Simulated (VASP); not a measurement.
# PtS (P4_2/mmc) in VASP: further runs

Aim: see how the results for PtS move with the level of theory and the settings. Levels: PBEsol, LDA, PBE. Tasks: relaxation of cell and atoms.

Everything below comes from runs of VASP 6.6.1. Logs are shortened: lines on timing, memory, paths and dates and some standing lists are left out, and cuts for length are marked.

### 1 The crystal as given

The structure is tetragonal, space group P4_2/mmc (No. 131). Conventional cell: a = 3.494 Å, b = 3.494 Å, c = 6.116 Å, α = 90.00°, β = 90.00°, γ = 90.00°. Around Pt (site symmetry mmm) lie 4 S at 2.32 Å. Around S (site symmetry -4m2) lie 4 Pt at 2.32 Å.

The cell comes from a database or a generator and needn't be the stable form of this composition.

### 2 Relaxation of cell and atoms, PBEsol

INCAR

```
SYSTEM = PtS
  PREC = Accurate
  ENCUT = 600
  EDIFF = 1E-7
  ISMEAR = 0
  SIGMA = 0.02
  LREAL = .False.
  LASPH = .True.
  NELM = 60
  ALGO = Normal
  ISIF = 3
  LWAVE = .False.
  LCHARG = .False.
  GGA = PS
  IBRION = 2
  NSW = 90
  EDIFFG = -0.005
```

KPOINTS

```
regular mesh
0
Gamma
  10 10 6
  0 0 0
```

POSCAR

```
PtS
1.0
    3.4944617300      0.0000000000      0.0000000000
    0.0000000000      3.4944617300      0.0000000000
    0.0000000000      0.0000000000      6.1162938900
Pt S
2 2
Direct
    0.5000000000      0.0000000000      0.5000000000
    0.0000000000      0.5000000000      0.0000000000
    0.0000000000      0.0000000000      0.7500000000
    0.0000000000      0.0000000000      0.2500000000
```

Potentials or basis: VASP PAW PBE potentials, release 64 (Pt, S).

The run is started by

```
cat potpaw_PBE.64/Pt/POTCAR potpaw_PBE.64/S/POTCAR > POTCAR
mpirun -np 1 vasp_std > vasp.out
```

OUTCAR:

```text
SYSTEM = PtS
   PREC = Accurate
   ENCUT = 600
   EDIFF = 1E-7
   ISMEAR = 0
   LREAL = .False.
   LASPH = .True.
   NELM = 60
   ISIF = 3
   GGA = PS
   IBRION = 2
   NSW = 90
   EDIFFG = -0.005

 ion  position               nearest neighbor table
   1  0.500  0.000  0.500-   3 2.32   4 2.32   3 2.32   4 2.32
   2  0.000  0.500  0.000-   3 2.32   4 2.32   3 2.32   4 2.32
   3  0.000  0.000  0.750-   1 2.32   2 2.32   2 2.32   1 2.32
   4  0.000  0.000  0.250-   1 2.32   2 2.32   2 2.32   1 2.32

  LATTYP: Found a simple tetragonal cell.
 ALAT       =     3.4944617300
 C/A-ratio  =     1.7502821214

  Lattice vectors:

 A1 = (   3.4944617300,   0.0000000000,   0.0000000000)
 A2 = (   0.0000000000,   3.4944617300,   0.0000000000)
 A3 = (   0.0000000000,   0.0000000000,   6.1162938900)

Analysis of symmetry for initial positions (statically):
=====================================================================
 Subroutine PRICEL returns:
 Original cell was already a primitive cell.

 Routine SETGRP: Setting up the symmetry group for a
 simple tetragonal supercell.

 Subroutine GETGRP returns: Found 16 space group operations
 (whereof  8 operations were pure point group operations)
 out of a pool of 16 trial point group operations.

The static configuration has the point symmetry D_2h.
 The point group associated with its full space group is D_4h.

Analysis of symmetry for dynamics (positions and initial velocities):
=====================================================================
 Subroutine PRICEL returns:
 Original cell was already a primitive cell.

 Routine SETGRP: Setting up the symmetry group for a
 simple tetragonal supercell.

 Subroutine GETGRP returns: Found 16 space group operations
 (whereof  8 operations were pure point group operations)
 out of a pool of 16 trial point group operations.

The dynamic configuration has the point symmetry D_2h.
 The point group associated with its full space group is D_4h.

 Subroutine INISYM returns: Found 16 space group operations
 (whereof  8 operations are pure point group operations),
 and found     1 'primitive' translations

----------------------------------------------------------------------------------------

                                     Primitive cell

  volume of cell :      74.6877

  direct lattice vectors                    reciprocal lattice vectors
[... 102 lines left out ...]
   NELECT =      32.0000    total number of electrons
   NUPDOWN=      -1.0000    fix difference up-down
   EMIN   =  10.00;   EMAX   =-10.00  energy-range for DOS
   EFERMI =   0.00;   METHOD = LEGACY
   ISMEAR =     0;   SIGMA  =   0.02  broadening in eV -4-tet -1-fermi 0-gaus
   EFERMI_NEDOS =   21; number of points for ismear=-14 and -15
   IALGO  =     38    algorithm
   IMIX   =      4    mixing-type and parameters
     AMIX     =   0.40;   BMIX     =  1.00
     AMIX_MAG =   1.60;   BMIX_MAG =  1.00
  volume/ion in A,a.u.               =      18.67       126.00
  Fermi-wavevector in a.u.,A,eV,Ry     =   1.234171  2.332244 20.724081  1.523177
  Thomas-Fermi vector in A             =   2.368871
   LORBIT       =      0    0 simple, 1 ext, 2 COOP (PROOUT), +10 PAW based schemes
   GGA     = PS    functional components
   LHFCALC =     F    Hartree Fock is set to
   AEXX    =    0.0000 exact exchange contribution
   IVDW    =     0    specifies the selected vdW correction
   LEPSILON=     F    determine dielectric tensor
   LRPA    =     F    only Hartree local field effects (RPA)
 conjugate gradient relaxation of ions
 non-spin polarized calculation
 Gauss-broadening in eV      SIGMA  =   0.02
  energy-cutoff  :      600.00
  volume of cell :       74.69
 maximum number of plane-waves:      2524
 NGX is ok and might be reduce to    28
   NGX = 13   NGY = 13   NGZ = 25

--------------------------------------- Ionic step        1  -------------------------------------------

 number of electron      32.0000002 magnetization

 Free energy of the ion-electron system (eV)
  ---------------------------------------------------
  ext. energy  EPLUGINS =         0.00000000
  ---------------------------------------------------
  free energy    TOTEN  =       -24.47018021 eV

  energy without entropy =      -24.47018021  energy(sigma->0) =      -24.47018021

------------------------ aborting loop because EDIFF is reached ----------------------------------------

  FORCE on cell =-STRESS in cart. coord.  units (eV):
  Direction    XX          YY          ZZ          XY          YZ          ZX
  --------------------------------------------------------------------------------------
  -------------------------------------------------------------------------------------
  Total       -1.2060927     -1.2060927     -1.8703619      0.0000000      0.0000000      0.0000000
  in kB      -25.8727362    -25.8727362    -40.1224367      0.0000000      0.0000000      0.0000000
  external PRESSURE =     -30.6226363 kB  Pullay stress =       0.0000000 kB
[... 215 lines left out ...]
--------------------------------------- Ionic step        7  -------------------------------------------

 number of electron      32.0000000 magnetization

 Free energy of the ion-electron system (eV)
  ---------------------------------------------------
  ext. energy  EPLUGINS =         0.00000000
  ---------------------------------------------------
  free energy    TOTEN  =       -24.48477352 eV

  energy without entropy =      -24.48477352  energy(sigma->0) =      -24.48477352

 E-fermi :   6.9280     XC(G=0): -11.1342

 val. band max:        6.8372829157   @ k =   0.5000   0.5000   0.0000
 cond. band min:       7.2929322779   @ k =   0.5000   0.5000   0.0000
 fundamental gap:      0.4556493622
 Fermi energy:         6.9280053588

 k-point     1 :       0.0000    0.0000    0.0000
  band No.  band energies     occupation
      1      -8.7269      2.00000
      2      -6.4718      2.00000
      3      -2.2014      2.00000
      4       0.4106      2.00000
      5       0.4106      2.00000
      6       2.4111      2.00000
[... 541 lines left out ...]
     19      11.5054      0.00000
     20      12.0799      0.00000

 [... further k-points ...]

------------------------ aborting loop because EDIFF is reached ----------------------------------------

  FORCE on cell =-STRESS in cart. coord.  units (eV):
  Direction    XX          YY          ZZ          XY          YZ          ZX
  --------------------------------------------------------------------------------------
  -------------------------------------------------------------------------------------
  Total        0.0007998      0.0007998      0.0014583      0.0000000      0.0000000      0.0000000
  in kB        0.0174961      0.0174961      0.0319030      0.0000000      0.0000000      0.0000000
  external PRESSURE =       0.0222984 kB  Pullay stress =       0.0000000 kB
[... 19 lines left out ...]
  FREE ENERGIE OF THE ION-ELECTRON SYSTEM (eV)
  ---------------------------------------------------
  free  energy   TOTEN  =       -24.4847735230 eV

  energy  without entropy=      -24.4847735230  energy(sigma->0) =      -24.48477352

 reached required accuracy - stopping structural energy minimisation
```

Wall time 4.7 min (1 thread of Intel Xeon Platinum 8488C (Sapphire Rapids), shared host); peak memory 0.3 GiB.

What came out:

| Quantity | Value |
| --- | --- |
| Free energy | -24.4848 eV |
| Relaxed volume | 18.31 Å³/atom |
| Relaxed cell | a = 3.474 Å, b = 3.474 Å, c = 6.068 Å, α = 90.00°, β = 90.00°, γ = 90.00° |
| Space group after relaxing (to 0.05 Å) | P4_2/mmc (No. 131) |
| Energy gained by relaxing | 3.6 meV/atom |
| Ionic steps | 7 |
| Pressure after relaxing | 0.0 GPa |
| Band gap on the k mesh | 0.46 eV, direct |

Step by step:
```csv
step,energy change (eV),largest force (eV/Å),pressure (GPa),volume (Å³)
1,0.0000,0.0000,-3.06,74.69
2,0.0301,0.0000,5.94,70.89
3,-0.0146,0.0000,-0.05,73.28
4,-0.0146,0.0000,0.02,73.25
5,-0.0146,0.0000,-0.05,73.27
6,-0.0146,0.0000,-0.04,73.27
7,-0.0146,0.0000,0.00,73.24
```

Final structure:
```xyz
4
Lattice="3.4741 0.0000 0.0000 0.0000 3.4741 0.0000 0.0000 0.0000 6.0683" Properties=species:S:1:pos:R:3 pbc="T T T"
Pt    1.7370    3.4741    3.0342
Pt    3.4741    1.7370    0.0000
S     3.4741    0.0000    4.5512
S     0.0000    0.0000    1.5171
```

Caveat: the PAW data sets were made with another functional, which shifts forces and pressure a little; spin-orbit coupling is left out, which moves the levels of the heavy elements. A k mesh can miss the band edges.

### 3 Relaxation of cell and atoms, LDA

Edit INCAR of step 2 so:

```diff
@@ -13,3 +13,3 @@
   LCHARG = .False.
-  GGA = PS
+  GGA = CA
   IBRION = 2
```

KPOINTS is that of step 2.

POSCAR is that of step 2.

Potentials or basis: VASP PAW LDA potentials, release 64 (Pt, S).

The run is started by

```
cat potpaw_LDA.64/Pt/POTCAR potpaw_LDA.64/S/POTCAR > POTCAR
mpirun -np 1 vasp_std > vasp.out
```

OUTCAR:

```text
SYSTEM = PtS
   PREC = Accurate
   ENCUT = 600
   EDIFF = 1E-7
   ISMEAR = 0
   LREAL = .False.
   LASPH = .True.
   NELM = 60
   ISIF = 3
   GGA = CA
   IBRION = 2
   NSW = 90
   EDIFFG = -0.005

 ion  position               nearest neighbor table
   1  0.500  0.000  0.500-   3 2.32   4 2.32   3 2.32   4 2.32
   2  0.000  0.500  0.000-   3 2.32   4 2.32   3 2.32   4 2.32
   3  0.000  0.000  0.750-   1 2.32   2 2.32   2 2.32   1 2.32
   4  0.000  0.000  0.250-   1 2.32   2 2.32   2 2.32   1 2.32

  LATTYP: Found a simple tetragonal cell.
 ALAT       =     3.4944617300
 C/A-ratio  =     1.7502821214

  Lattice vectors:

 A1 = (   3.4944617300,   0.0000000000,   0.0000000000)
 A2 = (   0.0000000000,   3.4944617300,   0.0000000000)
 A3 = (   0.0000000000,   0.0000000000,   6.1162938900)

Analysis of symmetry for initial positions (statically):
=====================================================================
 Subroutine PRICEL returns:
 Original cell was already a primitive cell.

 Routine SETGRP: Setting up the symmetry group for a
 simple tetragonal supercell.

 Subroutine GETGRP returns: Found 16 space group operations
 (whereof  8 operations were pure point group operations)
 out of a pool of 16 trial point group operations.

The static configuration has the point symmetry D_2h.
 The point group associated with its full space group is D_4h.

Analysis of symmetry for dynamics (positions and initial velocities):
=====================================================================
 Subroutine PRICEL returns:
 Original cell was already a primitive cell.

 Routine SETGRP: Setting up the symmetry group for a
 simple tetragonal supercell.

 Subroutine GETGRP returns: Found 16 space group operations
 (whereof  8 operations were pure point group operations)
 out of a pool of 16 trial point group operations.

The dynamic configuration has the point symmetry D_2h.
 The point group associated with its full space group is D_4h.
[... 132 lines left out ...]
   LEPSILON=     F    determine dielectric tensor
   LRPA    =     F    only Hartree local field effects (RPA)
 conjugate gradient relaxation of ions
 non-spin polarized calculation
 Gauss-broadening in eV      SIGMA  =   0.02
  energy-cutoff  :      600.00
  volume of cell :       74.69
 maximum number of plane-waves:      2524
 NGX is ok and might be reduce to    28
   NGX = 13   NGY = 13   NGZ = 25

--------------------------------------- Ionic step        1  -------------------------------------------

 number of electron      32.0000002 magnetization

 Free energy of the ion-electron system (eV)
  ---------------------------------------------------
  ext. energy  EPLUGINS =         0.00000000
  ---------------------------------------------------
  free energy    TOTEN  =       -26.17305308 eV

  energy without entropy =      -26.17305308  energy(sigma->0) =      -26.17305308

------------------------ aborting loop because EDIFF is reached ----------------------------------------

  FORCE on cell =-STRESS in cart. coord.  units (eV):
  Direction    XX          YY          ZZ          XY          YZ          ZX
  --------------------------------------------------------------------------------------
  -------------------------------------------------------------------------------------
  Total       -2.3851990     -2.3851990     -3.3010280     -0.0000000      0.0000000      0.0000000
  in kB      -51.1665659    -51.1665659    -70.8126539     -0.0000000      0.0000000      0.0000000
  external PRESSURE =     -57.7152619 kB  Pullay stress =       0.0000000 kB
[... 291 lines left out ...]
--------------------------------------- Ionic step        9  -------------------------------------------

 number of electron      31.9999998 magnetization

 Free energy of the ion-electron system (eV)
  ---------------------------------------------------
  ext. energy  EPLUGINS =         0.00000000
  ---------------------------------------------------
  free energy    TOTEN  =       -26.22435481 eV

  energy without entropy =      -26.22435481  energy(sigma->0) =      -26.22435481

 E-fermi :   7.1652     XC(G=0): -11.3444

 val. band max:        7.0684401206   @ k =   0.5000   0.5000   0.0000
 cond. band min:       7.5450311151   @ k =   0.5000   0.5000   0.0000
 fundamental gap:      0.4765909946
 Fermi energy:         7.1651761205

 k-point     1 :       0.0000    0.0000    0.0000
  band No.  band energies     occupation
      1      -8.5799      2.00000
      2      -6.2658      2.00000
      3      -2.1135      2.00000
      4       0.5022      2.00000
      5       0.5022      2.00000
      6       2.4872      2.00000
[... 541 lines left out ...]
     19      11.8161      0.00000
     20      12.3472      0.00000

 [... further k-points ...]

------------------------ aborting loop because EDIFF is reached ----------------------------------------

  FORCE on cell =-STRESS in cart. coord.  units (eV):
  Direction    XX          YY          ZZ          XY          YZ          ZX
  --------------------------------------------------------------------------------------
  -------------------------------------------------------------------------------------
  Total       -0.0000985     -0.0000985     -0.0018841      0.0000000      0.0000000      0.0000000
  in kB       -0.0021941     -0.0021941     -0.0419888      0.0000000      0.0000000      0.0000000
  external PRESSURE =      -0.0154590 kB  Pullay stress =       0.0000000 kB
[... 19 lines left out ...]
  FREE ENERGIE OF THE ION-ELECTRON SYSTEM (eV)
  ---------------------------------------------------
  free  energy   TOTEN  =       -26.2243548116 eV

  energy  without entropy=      -26.2243548116  energy(sigma->0) =      -26.22435481

 reached required accuracy - stopping structural energy minimisation
```

OSZICAR:

```text
N       E                     dE             d eps       ncg     rms          rms(c)
DAV:   1     0.194855544940E+03    0.19486E+03   -0.16821E+04  3360   0.164E+03
DAV:   2    -0.161550722643E+02   -0.21101E+03   -0.20023E+03  4020   0.295E+02
[... 79 lines left out ...]
DAV:   1    -0.262249373209E+02   -0.68079E-03   -0.11977E-02  3528   0.924E-01    0.175E-01
DAV:   2    -0.262243982033E+02    0.53912E-03   -0.18637E-03  3492   0.394E-01    0.685E-02
DAV:   3    -0.262243625883E+02    0.35615E-04   -0.57564E-05  3688   0.554E-02    0.351E-02
DAV:   4    -0.262243549304E+02    0.76579E-05   -0.42024E-05  3684   0.324E-02    0.201E-02
DAV:   5    -0.262243549653E+02   -0.34880E-07   -0.36024E-06  3552   0.152E-02    0.110E-02
DAV:   6    -0.262243548529E+02    0.11236E-06   -0.10552E-06  3660   0.731E-03    0.198E-03
DAV:   7    -0.262243548116E+02    0.41377E-07   -0.18606E-07  2064   0.278E-03
   9 F= -.26224355E+02 E0= -.26224355E+02  d E =-.255956E-04
```

Wall time 5.8 min (1 thread of Intel Xeon Platinum 8488C (Sapphire Rapids), shared host); peak memory 0.27 GiB.

Results:

```yaml
Free_energy: -26.2244 eV
Relaxed_volume: 17.97 Å³/atom
Relaxed_cell: a = 3.447 Å, b = 3.447 Å, c = 6.051 Å, α = 90.00°, β = 90.00°, γ = 90.00°
Space_group_after_relaxing_to_0.05_Å: P4_2/mmc (No. 131)
Energy_gained_by_relaxing: 12.8 meV/atom
Ionic_steps: 9
Pressure_after_relaxing: 0.0 GPa
Band_gap_on_the_k_mesh: 0.48 eV, direct
```

The path:
```csv
step,energy change (eV),largest force (eV/Å),pressure (GPa),volume (Å³)
1,0.0000,0.0000,-5.77,74.69
2,0.1216,0.0000,12.80,67.65
3,-0.0504,0.0000,-0.19,72.11
4,-0.0505,0.0000,-0.06,72.06
5,-0.0504,0.0000,0.06,72.00
6,-0.0511,0.0000,0.10,71.92
7,-0.0513,0.0000,0.14,71.84
8,-0.0512,0.0000,-0.27,72.00
9,-0.0513,0.0000,0.00,71.89
```

Final structure:
```yaml
crystal:
  lattice:
    - [3.44688, 0.00000, 0.00000]
    - [0.00000, 3.44688, 0.00000]
    - [0.00000, 0.00000, 6.05119]
  atoms:
    - { symbol: Pt, position: [0.50000, 0.00000, 0.50000] }
    - { symbol: Pt, position: [0.00000, 0.50000, 0.00000] }
    - { symbol: S, position: [0.00000, 0.00000, 0.75000] }
    - { symbol: S, position: [0.00000, 0.00000, 0.25000] }
```

Levels at points of the mesh, in eV from the valence-band top:
| k point | band 14 | band 15 | band 16 | band 17 | band 18 | band 19 |
| --- | --- | --- | --- | --- | --- | --- |
| (0.00, 0.00, 0.00) | -2.05 | -1.93 | -1.54 | 3.56 | 3.56 | 3.82 |
| (0.50, 0.00, 0.00) | -0.99 | -0.47 | -0.34 | 1.14 | 2.69 | 2.85 |
| (0.50, 0.50, 0.00) | -2.01 | 0.00 | 0.00 | 0.48 | 1.04 | 4.40 |
| (0.00, 0.00, 0.50) | -2.10 | -0.32 | -0.32 | 1.46 | 1.46 | 5.80 |
| (0.50, 0.00, 0.50) | -1.99 | -1.95 | -0.56 | 2.24 | 3.61 | 3.66 |
| (0.50, 0.50, 0.50) | -1.19 | -0.23 | -0.23 | 1.75 | 1.75 | 3.19 |

Caveat: spin-orbit coupling is left out, which moves the levels of the heavy elements. A k mesh can miss the band edges.

(Part 1 of 2 ends here.)
